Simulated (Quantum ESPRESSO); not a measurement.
InGaN2: single point with PBE

InGaN2:

```
In Ga N
1.0
     3.25084    0.24884   -0.29040
    -1.40992    2.67491    0.18672
    -0.47428    0.07830    6.06663
In Ga N
1 1 2
Direct
  0.00335 0.00113 0.00282
  0.66875 0.33496 0.49634
  0.66415 0.33124 0.14360
  0.99708 0.99933 0.59884
```

The cell comes from a database or a generator and needn't be the stable form of this composition.

```json
{"Program": "Quantum ESPRESSO 7.5", "Task": "single point", "Functional": "PBE", "Potentials or basis": "SSSP 1.3 efficiency PBE", "Cutoff": "952 eV", "Density cutoff": "7619 eV", "k mesh": "9 × 10 × 5", "Occupations": "fermi-dirac, width 0.05 eV", "Spin": "no spin polarisation"}
```

| Item | Value |
| --- | --- |
| Pressure | 10.5 GPa |
| Largest force | 3.519 eV/Å |
| Band gap on the k mesh | 0.12 eV, indirect (least direct gap 0.47 eV) |

Forces on the atoms (eV/Å):
```
In   0.196  0.125 -1.244
Ga  -2.655  1.389 -1.185
N   -0.513 -0.088  1.195
N    2.972 -1.426  1.234
```

Stress tensor (GPa, compression positive):
```
 22.21 -17.13   9.98
-17.13  22.61  -1.81
  9.98  -1.81 -13.45
```

Levels at points of the mesh, in eV from the valence-band top:
```tsv
k point	band 14	band 15	band 16	band 17	band 18	band 19	band 20	band 21	band 22	band 23
(0.00, 0.00, 0.00)	-1.46	-1.23	-1.08	-0.94	-0.57	0.12	2.99	5.55	8.14	8.64
(0.00, -0.50, 0.00)	-5.62	-4.09	-2.72	-2.26	-1.50	2.99	4.09	4.77	5.59	8.02
```

Run time: 6.4 min on 1 thread of Intel(R) Xeon(R) 6975P-C (Granite Rapids), with other jobs on the host, peak memory 0.65 GiB.

Caveat: spin-orbit coupling is left out, which moves the levels of the heavy elements; an odd mesh through Γ misses points on the zone boundary, where band edges often lie; forces of over 1 eV/Å show positions far from the minimum, so gaps and moduli don't describe the material at rest. A hybrid or GW would open this gap; PBE tends to underestimate it.
